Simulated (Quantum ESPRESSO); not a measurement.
# NbRu (P4/mmm) in Quantum ESPRESSO: phonons and electron-phonon coupling with PBEsol, part 2 of 2

Quantum ESPRESSO 7.5. Earlier steps stand in the parts before.

## 2. Phonons and electron-phonon coupling, PBEsol

pw.in

```
&CONTROL
  calculation = 'scf'
  prefix = 'pwscf'
  outdir = './tmp'
  pseudo_dir = './pseudo'
  tprnfor = .true.
  tstress = .true.
  disk_io = 'low'
/
&SYSTEM
  ibrav = 0
  celldm(1) = 8
  nat = 2
  ntyp = 2
  ecutwfc = 45
  ecutrho = 360
  nbnd = 22
  occupations = 'smearing'
  smearing = 'mp'
  degauss = 0.01999163
/
&ELECTRONS
  conv_thr = 4d-10
  electron_maxstep = 120
  mixing_beta = 0.5
/
ATOMIC_SPECIES
Ru   101.0700 ru_pbesol_v1.2.uspp.F.UPF
Nb    92.9064 nb_pbesol_v1.uspp.F.UPF
CELL_PARAMETERS alat
  0.7086472967347   0.0000000000000   0.0000000000000
  0.0000000000000   0.7086472967347   0.0000000000000
  0.0000000000000   0.0000000000000   0.7984092876544
ATOMIC_POSITIONS crystal
Ru     0.5000000000    0.5000000000    0.5000000000
Nb     0.0000000000    0.0000000000    0.0000000000
K_POINTS automatic
6 6 4 0 0 0
```

relax.in

```
&CONTROL
  calculation = 'vc-relax'
  prefix = 'pwscf'
  outdir = './tmp'
  pseudo_dir = './pseudo'
  tprnfor = .true.
  tstress = .true.
  disk_io = 'low'
  nstep = 40
  forc_conv_thr = 0.0001
  etot_conv_thr = 1d-06
/
&SYSTEM
  ibrav = 0
  celldm(1) = 8
  nat = 2
  ntyp = 2
  ecutwfc = 45
  ecutrho = 360
  nbnd = 22
  occupations = 'smearing'
  smearing = 'mp'
  degauss = 0.01999163
/
&ELECTRONS
  conv_thr = 4d-10
  electron_maxstep = 120
  mixing_beta = 0.5
/
&IONS
  ion_dynamics = 'bfgs'
/
&CELL
  cell_dynamics = 'bfgs'
  press = 0
  press_conv_thr = 0.2
/
ATOMIC_SPECIES
Ru   101.0700 ru_pbesol_v1.2.uspp.F.UPF
Nb    92.9064 nb_pbesol_v1.uspp.F.UPF
CELL_PARAMETERS alat
  0.7086472967347   0.0000000000000   0.0000000000000
  0.0000000000000   0.7086472967347   0.0000000000000
  0.0000000000000   0.0000000000000   0.7984092876544
ATOMIC_POSITIONS crystal
Ru     0.5000000000    0.5000000000    0.5000000000
Nb     0.0000000000    0.0000000000    0.0000000000
K_POINTS automatic
6 6 4 0 0 0
```

scf2.in

```
&CONTROL
  calculation = 'scf'
  prefix = 'pwscf'
  outdir = './tmp'
  pseudo_dir = './pseudo'
  tprnfor = .true.
  tstress = .true.
  disk_io = 'low'
/
&SYSTEM
  ibrav = 0
  celldm(1) = 8
  nat = 2
  ntyp = 2
  ecutwfc = 45
  ecutrho = 360
  nbnd = 22
  occupations = 'smearing'
  smearing = 'mp'
  degauss = 0.01999163
/
&ELECTRONS
  conv_thr = 1d-13
  electron_maxstep = 120
  mixing_beta = 0.5
  startingpot = 'file'
  startingwfc = 'file'
/
ATOMIC_SPECIES
Ru   101.0700 ru_pbesol_v1.2.uspp.F.UPF
Nb    92.9064 nb_pbesol_v1.uspp.F.UPF
CELL_PARAMETERS alat
  0.7065517192473   0.0000000000000   0.0000000000000
  0.0000000000000   0.7065517192473   0.0000000000000
  0.0000000000000   0.0000000000000   0.8164908051789
ATOMIC_POSITIONS crystal
Ru     0.5000000000    0.5000000000    0.5000000000
Nb     0.0000000000    0.0000000000    0.0000000000
K_POINTS automatic
6 6 4 0 0 0
```

dense.in

```
&CONTROL
  calculation = 'scf'
  prefix = 'pwscf'
  outdir = './tmp'
  pseudo_dir = './pseudo'
  tprnfor = .true.
  tstress = .true.
  disk_io = 'low'
/
&SYSTEM
  ibrav = 0
  celldm(1) = 8
  nat = 2
  ntyp = 2
  ecutwfc = 45
  ecutrho = 360
  nbnd = 22
  occupations = 'smearing'
  smearing = 'mp'
  degauss = 0.01999163
  la2F = .true.
/
&ELECTRONS
  conv_thr = 1d-12
  electron_maxstep = 120
  mixing_beta = 0.5
  startingpot = 'file'
/
ATOMIC_SPECIES
Ru   101.0700 ru_pbesol_v1.2.uspp.F.UPF
Nb    92.9064 nb_pbesol_v1.uspp.F.UPF
CELL_PARAMETERS alat
  0.7065517192473   0.0000000000000   0.0000000000000
  0.0000000000000   0.7065517192473   0.0000000000000
  0.0000000000000   0.0000000000000   0.8164908051789
ATOMIC_POSITIONS crystal
Ru     0.5000000000    0.5000000000    0.5000000000
Nb     0.0000000000    0.0000000000    0.0000000000
K_POINTS automatic
18 18 12 0 0 0
```

scf3.in

```
&CONTROL
  calculation = 'scf'
  prefix = 'pwscf'
  outdir = './tmp'
  pseudo_dir = './pseudo'
  tprnfor = .true.
  tstress = .true.
  disk_io = 'low'
/
&SYSTEM
  ibrav = 0
  celldm(1) = 8
  nat = 2
  ntyp = 2
  ecutwfc = 45
  ecutrho = 360
  nbnd = 22
  occupations = 'smearing'
  smearing = 'mp'
  degauss = 0.01999163
/
&ELECTRONS
  conv_thr = 1d-12
  electron_maxstep = 120
  mixing_beta = 0.5
  startingpot = 'file'
/
ATOMIC_SPECIES
Ru   101.0700 ru_pbesol_v1.2.uspp.F.UPF
Nb    92.9064 nb_pbesol_v1.uspp.F.UPF
CELL_PARAMETERS alat
  0.7065517192473   0.0000000000000   0.0000000000000
  0.0000000000000   0.7065517192473   0.0000000000000
  0.0000000000000   0.0000000000000   0.8164908051789
ATOMIC_POSITIONS crystal
Ru     0.5000000000    0.5000000000    0.5000000000
Nb     0.0000000000    0.0000000000    0.0000000000
K_POINTS automatic
6 6 4 0 0 0
```

ph.in

```
phonon_bands of NbRu
&INPUTPH
  prefix = 'pwscf'
  outdir = './tmp'
  tr2_ph = 1d-18
  fildyn = 'dyn'
  niter_ph = 90
  alpha_mix(1) = 0.4
  ldisp = .true.
  nq1 = 2
  nq2 = 2
  nq3 = 2
  electron_phonon = 'interpolated'
  el_ph_sigma = 0.005
  el_ph_nsigma = 10
  fildvscf = 'dvscf'
/
```

q2r.in

```
&INPUT
  fildyn = 'dyn'
  zasr = 'crystal'
  flfrc = 'fc'
  la2F = .true.
/
```

matdyn.in

```
&INPUT
  asr = 'crystal'
  flfrc = 'fc'
  flfrq = 'freq'
  q_in_cryst_coord = .true.
  flvec = ' '
/
80
 0.0000000000  0.0000000000  0.0000000000
 0.0000000000  0.0714285714  0.0000000000
 0.0000000000  0.1428571429  0.0000000000
 0.0000000000  0.2142857143  0.0000000000
 0.0000000000  0.2857142857  0.0000000000
 0.0000000000  0.3571428571  0.0000000000
 0.0000000000  0.4285714286  0.0000000000
 0.0000000000  0.5000000000  0.0000000000
 0.0625000000  0.5000000000  0.0000000000
 0.1250000000  0.5000000000  0.0000000000
 0.1875000000  0.5000000000  0.0000000000
 0.2500000000  0.5000000000  0.0000000000
 0.3125000000  0.5000000000  0.0000000000
 0.3750000000  0.5000000000  0.0000000000
 0.4375000000  0.5000000000  0.0000000000
 0.5000000000  0.5000000000  0.0000000000
 0.4545454545  0.4545454545  0.0000000000
 0.4090909091  0.4090909091  0.0000000000
 0.3636363636  0.3636363636  0.0000000000
 0.3181818182  0.3181818182  0.0000000000
 0.2727272727  0.2727272727  0.0000000000
 0.2272727273  0.2272727273  0.0000000000
 0.1818181818  0.1818181818  0.0000000000
 0.1363636364  0.1363636364  0.0000000000
 0.0909090909  0.0909090909  0.0000000000
 0.0454545455  0.0454545455  0.0000000000
 0.0000000000  0.0000000000  0.0000000000
 0.0000000000  0.0000000000  0.0714285714
 0.0000000000  0.0000000000  0.1428571429
 0.0000000000  0.0000000000  0.2142857143
 0.0000000000  0.0000000000  0.2857142857
 0.0000000000  0.0000000000  0.3571428571
 0.0000000000  0.0000000000  0.4285714286
 0.0000000000  0.0000000000  0.5000000000
 0.0000000000  0.0625000000  0.5000000000
 0.0000000000  0.1250000000  0.5000000000
 0.0000000000  0.1875000000  0.5000000000
 0.0000000000  0.2500000000  0.5000000000
 0.0000000000  0.3125000000  0.5000000000
 0.0000000000  0.3750000000  0.5000000000
 0.0000000000  0.4375000000  0.5000000000
 0.0000000000  0.5000000000  0.5000000000
 0.0625000000  0.5000000000  0.5000000000
 0.1250000000  0.5000000000  0.5000000000
 0.1875000000  0.5000000000  0.5000000000
 0.2500000000  0.5000000000  0.5000000000
 0.3125000000  0.5000000000  0.5000000000
 0.3750000000  0.5000000000  0.5000000000
 0.4375000000  0.5000000000  0.5000000000
 0.5000000000  0.5000000000  0.5000000000
 0.4615384615  0.4615384615  0.5000000000
 0.4230769231  0.4230769231  0.5000000000
 0.3846153846  0.3846153846  0.5000000000
 0.3461538462  0.3461538462  0.5000000000
 0.3076923077  0.3076923077  0.5000000000
 0.2692307692  0.2692307692  0.5000000000
 0.2307692308  0.2307692308  0.5000000000
 0.1923076923  0.1923076923  0.5000000000
 0.1538461538  0.1538461538  0.5000000000
 0.1153846154  0.1153846154  0.5000000000
 0.0769230769  0.0769230769  0.5000000000
 0.0384615385  0.0384615385  0.5000000000
 0.0000000000  0.0000000000  0.5000000000
 0.0000000000  0.5000000000  0.0000000000
 0.0000000000  0.5000000000  0.0714285714
 0.0000000000  0.5000000000  0.1428571429
 0.0000000000  0.5000000000  0.2142857143
 0.0000000000  0.5000000000  0.2857142857
 0.0000000000  0.5000000000  0.3571428571
 0.0000000000  0.5000000000  0.4285714286
 0.0000000000  0.5000000000  0.5000000000
 0.5000000000  0.5000000000  0.0000000000
 0.5000000000  0.5000000000  0.0625000000
 0.5000000000  0.5000000000  0.1250000000
 0.5000000000  0.5000000000  0.1875000000
 0.5000000000  0.5000000000  0.2500000000
 0.5000000000  0.5000000000  0.3125000000
 0.5000000000  0.5000000000  0.3750000000
 0.5000000000  0.5000000000  0.4375000000
 0.5000000000  0.5000000000  0.5000000000
```

matdyn_dos.in

```
&INPUT
  asr = 'crystal'
  flfrc = 'fc'
  dos = .true.
  fldos = 'phdos'
  nk1 = 9
  nk2 = 9
  nk3 = 8
  deltaE = 1
  flvec = ' '
  flfrq = ' '
/
```

matdyn_a2f.in

```
&INPUT
  asr = 'crystal'
  flfrc = 'fc'
  la2F = .true.
  dos = .true.
  fldos = 'dos2'
  nk1 = 8
  nk2 = 8
  nk3 = 6
  ndos = 60
  el_ph_nsigma = 10
  flfrq = 'dosfreq2'
  flvec = ' '
/
```

matdyn_mesh.in

```
&INPUT
  asr = 'crystal'
  flfrc = 'fc'
  flfrq = 'mesh'
  q_in_cryst_coord = .true.
  flvec = ' '
/
384
 0.06250000  0.06250000  0.08333333
 0.06250000  0.06250000  0.25000000
 0.06250000  0.06250000  0.41666667
[... 381 further points of the even 8 x 8 x 6 mesh, shifted by half a step ...]
```

Potentials or basis: GBRV 1.5 PBEsol.

Command:

```console
$ OMP_NUM_THREADS=1 pw.x -in pw.in > pw.out
$ OMP_NUM_THREADS=1 pw.x -in relax.in > relax.out
$ OMP_NUM_THREADS=1 pw.x -in scf2.in > scf2.out
$ OMP_NUM_THREADS=1 pw.x -in dense.in > dense.out
$ OMP_NUM_THREADS=1 pw.x -in scf3.in > scf3.out
$ OMP_NUM_THREADS=1 ph.x -in ph.in > ph.out
$ OMP_NUM_THREADS=1 q2r.x -in q2r.in > q2r.out
$ OMP_NUM_THREADS=1 matdyn.x -in matdyn.in > matdyn.out
$ OMP_NUM_THREADS=1 matdyn.x -in matdyn_dos.in > matdyn_dos.out
$ OMP_NUM_THREADS=1 matdyn.x -in matdyn_a2f.in > matdyn_a2f.out
$ OMP_NUM_THREADS=1 matdyn.x -in matdyn_mesh.in > matdyn_mesh.out
```

pw.out:

```text
This program is part of the open-source Quantum ESPRESSO suite
     for quantum simulation of materials; please cite
[... 9 lines left out ...]
     --------------------
     sticks:   dense  smooth     PW     G-vecs:    dense   smooth      PW
     Sum         933     465    145                23643     8347    1535

     Using Slab Decomposition

     bravais-lattice index     =            0
     lattice parameter (alat)  =       8.0000  a.u.
     unit-cell volume          =     205.2843 (a.u.)^3
     number of atoms/cell      =            2
     number of atomic types    =            2
     number of electrons       =        29.00
     number of Kohn-Sham states=           22
     kinetic-energy cutoff     =      45.0000  Ry
     charge density cutoff     =     360.0000  Ry
     scf convergence threshold =      4.0E-10
     mixing beta               =       0.5000
     number of iterations used =            8  plain     mixing
     Exchange-correlation= SLA  PW   PSX  PSC
                           (   1   4  10   8   0   0   0)

     celldm(1)=   8.000000  celldm(2)=   0.000000  celldm(3)=   0.000000
     celldm(4)=   0.000000  celldm(5)=   0.000000  celldm(6)=   0.000000

     crystal axes: (cart. coord. in units of alat)
               a(1) = (   0.708647   0.000000   0.000000 )
               a(2) = (   0.000000   0.708647   0.000000 )
               a(3) = (   0.000000   0.000000   0.798409 )

     reciprocal axes: (cart. coord. in units 2 pi/alat)
               b(1) = (  1.411139  0.000000  0.000000 )
               b(2) = (  0.000000  1.411139  0.000000 )
               b(3) = (  0.000000  0.000000  1.252490 )

     PseudoPot. # 1 for Ru read from file:
     ru_pbesol_v1.2.uspp.F.UPF
     Pseudo is Ultrasoft + core correction, Zval = 16.0
     Generated by new atomic code, or converted to UPF format
     Using radial grid of  967 points,  6 beta functions with:
                l(1) =   0
                l(2) =   0
                l(3) =   1
                l(4) =   1
                l(5) =   2
                l(6) =   2
     Q(r) pseudized with  8 coefficients,  rinner =    1.300   1.300   1.300
                                                       1.300   1.300

     PseudoPot. # 2 for Nb read from file:
     nb_pbesol_v1.uspp.F.UPF
     Pseudo is Ultrasoft + core correction, Zval = 13.0
     Generated by new atomic code, or converted to UPF format
     Using radial grid of  887 points,  6 beta functions with:
                l(1) =   0
                l(2) =   0
                l(3) =   1
                l(4) =   1
                l(5) =   2
                l(6) =   2
     Q(r) pseudized with  6 coefficients,  rinner =    1.000   1.000   1.000
                                                       1.000   1.000

     atomic species   valence    mass     pseudopotential
     Ru               16.00   101.07000     Ru( 1.00)
     Nb               13.00    92.90640     Nb( 1.00)

     16 Sym. Ops., with inversion, found

   Cartesian axes

     site n.     atom                  positions (alat units)
         1        Ru     tau(   1) = (   0.3543236   0.3543236   0.3992046  )
         2        Nb     tau(   2) = (   0.0000000   0.0000000   0.0000000  )

     number of k points=    30  Methfessel-Paxton smearing, width (Ry)=  0.0200
                       cart. coord. in units 2pi/alat
        k(    1) = (   0.0000000   0.0000000   0.0000000), wk =   0.0138889
        k(    2) = (   0.0000000   0.0000000   0.3131226), wk =   0.0277778
        k(    3) = (   0.0000000   0.0000000  -0.6262452), wk =   0.0138889
        k(    4) = (   0.0000000   0.2351899   0.0000000), wk =   0.0555556
        k(    5) = (   0.0000000   0.2351899   0.3131226), wk =   0.1111111
        k(    6) = (   0.0000000   0.2351899  -0.6262452), wk =   0.0555556
[... 22 lines left out ...]
        k(   29) = (  -0.7055696  -0.7055696   0.3131226), wk =   0.0277778
        k(   30) = (  -0.7055696  -0.7055696  -0.6262452), wk =   0.0138889

     Dense  grid:    23643 G-vectors     FFT dimensions: (  36,  36,  40)

     Smooth grid:     8347 G-vectors     FFT dimensions: (  25,  25,  27)

     Check: negative core charge=   -0.000001

     Initial potential from superposition of free atoms

     starting charge      27.9975, renormalised to      29.0000

     negative rho (up, down):  7.080E-02 0.000E+00
     Starting wfcs are   26 randomized atomic wfcs

     Self-consistent Calculation

     iteration #  1     ecut=    45.00 Ry     beta= 0.50
     Davidson diagonalization with overlap
     ethr =  1.00E-02,  avg # of iterations =  3.4

     negative rho (up, down):  6.984E-02 0.000E+00
[... 67 lines left out ...]
     iteration #  9     ecut=    45.00 Ry     beta= 0.50
     Davidson diagonalization with overlap
     ethr =  3.29E-11,  avg # of iterations =  2.0

     negative rho (up, down):  7.070E-02 0.000E+00

     End of self-consistent calculation

          k = 0.0000 0.0000 0.0000 (  1013 PWs)   bands (ev):

   -51.0023 -33.4650 -21.0083 -20.9792 -20.9792  -9.4591  -9.2558  -9.2558
    14.2423  15.8494  16.0730  19.4247  19.4247  20.4191  21.9985  23.5124
    25.6062  25.8176  25.8176  28.6971  31.8030  31.8030
[... 153 lines left out ...]
   -50.9727 -33.3450 -21.1537 -21.0963 -21.0214  -9.8257  -9.6744  -9.5813
    18.0267  18.0665  18.1531  18.1537  19.7067  19.9442  21.4042  22.4670
    24.3406  25.5875  30.4197  30.4689  30.5853  31.9297

          k =-0.7056-0.7056 0.0000 (  1048 PWs)   bands (ev):

   -50.9718 -33.3439 -21.1623 -21.1623 -20.9562  -9.7823  -9.7823  -9.3680
    15.8789  16.0649  17.1051  17.1051  22.2875  23.1139  23.8798  23.8798
    24.6307  26.1594  26.1831  26.1831  34.0730  34.1918

          k =-0.7056-0.7056 0.3131 (  1064 PWs)   bands (ev):

   -50.9704 -33.3367 -21.1532 -21.1532 -20.9840  -9.8037  -9.8037  -9.4762
    16.8856  16.9843  17.5173  17.5173  21.3646  21.3646  22.3053  22.6729
    24.7838  26.1928  29.2365  29.2365  31.4321  33.4904

          k =-0.7056-0.7056-0.6262 (  1064 PWs)   bands (ev):

   -50.9690 -33.3293 -21.1441 -21.1441 -21.0118  -9.8250  -9.8250  -9.5823
    18.0716  18.4771  18.6401  18.6401  19.1876  19.1876  21.5646  22.3232
    24.9519  26.2266  29.7549  32.1641  32.1641  32.8731

     the Fermi energy is    21.6940 ev

!    total energy              =    -312.19979632 Ry
     estimated scf accuracy    <          3.1E-10 Ry
     smearing contrib. (-TS)   =      -0.00036710 Ry
     internal energy E=F+TS    =    -312.19942922 Ry

     The total energy is F=E-TS. E is the sum of the following terms:
     one-electron contribution =     -52.31093055 Ry
     hartree contribution      =      45.18568737 Ry
     xc contribution           =     -44.16126619 Ry
     ewald contribution        =    -260.91291985 Ry

     convergence has been achieved in   9 iterations

     negative rho (up, down):  7.070E-02 0.000E+00

     Forces acting on atoms (cartesian axes, Ry/au):

     atom    1 type  1   force =     0.00000000    0.00000000    0.00000000
     atom    2 type  2   force =     0.00000000    0.00000000    0.00000000

     Total force =     0.000000     Total SCF correction =     0.000000

     Computing stress (Cartesian axis) and pressure

     negative rho (up, down):  7.070E-02 0.000E+00
          total   stress  (Ry/bohr**3)                   (kbar)     P=       43.73
   0.00022291   0.00000000   0.00000000           32.79        0.00        0.00
   0.00000000   0.00022291   0.00000000            0.00       32.79        0.00
   0.00000000   0.00000000   0.00044598            0.00        0.00       65.61

=------------------------------------------------------------------------------=
   JOB DONE.
=------------------------------------------------------------------------------=
```

What came out:

| Property | Result |
| --- | --- |
| Free energy | -4247.7075 eV |
| Relaxed volume | 15.46 Å³/atom |
| Relaxed cell | a = 2.991 Å, b = 2.991 Å, c = 3.457 Å, α = 90.00°, β = 90.00°, γ = 90.00° |
| Space group after relaxing (to 0.05 Å) | P4/mmm (No. 123) |
| Pressure after relaxing | 0.0 GPa |
| Band gap on the k mesh | none (metal or under the smearing width) |
| Highest phonon frequency | 283 cm⁻¹ |
| Most unstable mode | 126i cm⁻¹ |

Step by step:
```
step  energy change (eV)  largest force (eV/Å)  pressure (GPa)  volume (Å³)
   1              0.0000                0.0000            4.37        30.42
   2             -0.0080                0.0000           -1.45        31.10
   3             -0.0100                0.0000           -0.36        30.97
   4             -0.0113                0.0000            0.07        30.92
   5             -0.0120                0.0000            0.20        30.90
   6             -0.0121                0.0000            0.07        30.92
   7             -0.0121                0.0000            0.02        30.93
```

Final structure:
```
Ru Nb
1.0
     2.99113    0.00000    0.00000
     0.00000    2.99113    0.00000
     0.00000    0.00000    3.45655
Ru Nb
1 1
Direct
  0.50000 0.50000 0.50000
  0.00000 0.00000 0.00000
```

Levels at points of the mesh, in eV from the Fermi level:
| k point | band 10 | band 11 | band 12 | band 13 | band 14 | band 15 | band 16 | band 17 | band 18 | band 19 |
| --- | --- | --- | --- | --- | --- | --- | --- | --- | --- | --- |
| (0.00, 0.00, 0.00) | -5.66 | -5.38 | -2.16 | -2.16 | -1.01 | 0.17 | 1.88 | 3.89 | 4.12 | 4.12 |
| (0.00, 0.00, -0.50) | -4.26 | -3.78 | -2.53 | -1.36 | -1.36 | -0.39 | 0.12 | 0.85 | 0.85 | 2.70 |
| (0.00, -0.50, 0.00) | -3.52 | -3.24 | -2.39 | -1.95 | -1.62 | -0.96 | -0.89 | 0.45 | 2.07 | 2.39 |
| (0.00, -0.50, -0.50) | -5.25 | -3.08 | -3.03 | -0.90 | 0.67 | 1.00 | 1.15 | 1.41 | 3.79 | 3.95 |
| (-0.50, -0.50, 0.00) | -5.47 | -4.54 | -4.54 | 0.76 | 1.60 | 2.33 | 2.33 | 3.14 | 4.43 | 4.43 |
| (-0.50, -0.50, -0.50) | -3.20 | -2.93 | -2.93 | -2.36 | -2.36 | -0.16 | 0.79 | 3.10 | 4.64 | 8.12 |

Phonon frequencies in cm⁻¹ (negative: imaginary):
| q point | frequencies |
| --- | --- |
| (0.000, 0.000, 0.000) | 0 0 0 151 151 167 |
| (0.000, 0.500, 0.000) | 104 129 148 161 212 283 |
| (0.438, 0.500, 0.000) | -120 106 185 187 239 241 |
| (0.227, 0.227, 0.000) | 74 142 147 170 187 209 |
| (0.000, 0.000, 0.143) | 32 32 52 147 147 172 |
| (0.000, 0.125, 0.500) | -36 85 94 126 159 212 |
| (0.062, 0.500, 0.500) | -60 92 112 125 195 246 |
| (0.500, 0.500, 0.500) | 114 116 192 192 225 225 |
| (0.231, 0.231, 0.500) | -51 110 138 172 183 202 |
| (0.000, 0.500, 0.000) | 104 129 148 161 212 283 |
| (0.000, 0.500, 0.500) | -64 91 108 119 196 247 |
| (0.500, 0.500, 0.375) | 94 114 191 191 227 227 |

Phonon frequencies at the corners of the path (cm⁻¹, interpolated; i marks imaginary ones):
| point | frequencies |
| --- | --- |
| Γ | 0 0 0 151 151 167 |
| X | 104 129 148 161 212 283 |
| M | 126i 105 186 186 241 241 |
| Z | 50 81 81 127 127 220 |
| R | 64i 91 108 119 196 247 |
| A | 114 116 192 192 225 225 |

Phonon states per cell in windows of 20 cm⁻¹ (negative: imaginary):
```csv
from (cm⁻¹),total,Ru,Nb
-120,0.01,0.00,0.01
-100,0.01,0.00,0.01
-80,0.02,0.00,0.01
-60,0.09,0.06,0.03
-40,0.07,0.05,0.02
-20,0.06,0.04,0.02
0,0.07,0.04,0.03
20,0.10,0.06,0.04
40,0.16,0.10,0.06
60,0.27,0.16,0.11
80,0.35,0.22,0.13
100,0.88,0.49,0.39
120,0.51,0.25,0.26
140,0.70,0.34,0.36
160,0.66,0.35,0.31
180,0.79,0.47,0.32
200,0.47,0.20,0.27
220,0.46,0.11,0.35
240,0.24,0.03,0.21
260,0.06,0.00,0.06
```

Caveat: the k mesh is coarse (spacing up to 0.46 Å⁻¹), so the values aren't converged; the mesh is thin for the phonons of a metal; some modes are imaginary; λ from interpolated matrix elements is rough: modes that symmetry makes equal can differ by tens of percent; the q mesh is small, so phonon branches between its points and thermal values are rough.
